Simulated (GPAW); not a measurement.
A run of GPAW 26.7.0 is set up as follows.

The input run.py:

```python
from ase import Atoms
from ase.dft.bandgap import bandgap
from ase.io import write
from gpaw import GPAW, PW

atoms = Atoms(['Zr', 'Zr', 'Cu', 'Cu', 'Si', 'Si', 'Si', 'Si'],
              cell=[[3.701889, 0.0, 0.0],
                    [0.0, 3.701889, 0.0],
                    [0.0, 0.0, 9.144661]],
              scaled_positions=[[0.0, 0.5, 0.734082],
                                [0.5, 0.0, 0.265918],
                                [0.5, 0.5, 0.0],
                                [0.0, 0.0, 0.0],
                                [0.0, 0.0, 0.5],
                                [0.5, 0.5, 0.5],
                                [0.5, 0.0, 0.829637],
                                [0.0, 0.5, 0.170363]],
              pbc=True)

calc = GPAW(mode=PW(600),
            xc='TB09',
            kpts={'size': (6, 6, 2), 'gamma': True},
            occupations={'name': 'fermi-dirac', 'width': 0.05},
            nbands=57,
            convergence={'density': 1e-05, 'energy': 1e-05},
            eigensolver='cg',
            maxiter=150,
            txt='gpaw.txt')
atoms.calc = calc
energy = atoms.get_potential_energy()
calc.write('gs.gpw')
write('result.traj', atoms)
print('Fermi level:', round(calc.get_fermi_level(), 4), 'eV')
print(f'Gap: {bandgap(calc)[0]:.4f} eV, direct: {bandgap(calc, direct=True)[0]:.4f} eV')
```

Potentials or basis: GPAW PAW data sets for LDA (gpaw-data 1.2.1), pw.

Command:

```sh
$ OMP_NUM_THREADS=1 python run.py
```

Problem. Estimate the band gap on the k mesh.

Solution. None (metal or under the smearing width).

Caveat: a model potential gives levels but no total energy.

Run time: the TB-mBJ single point behind this (8 atoms in its input) needed 14 min of wall time on one thread of Arm Neoverse V1. The host was shared with other jobs, which can slow a run.
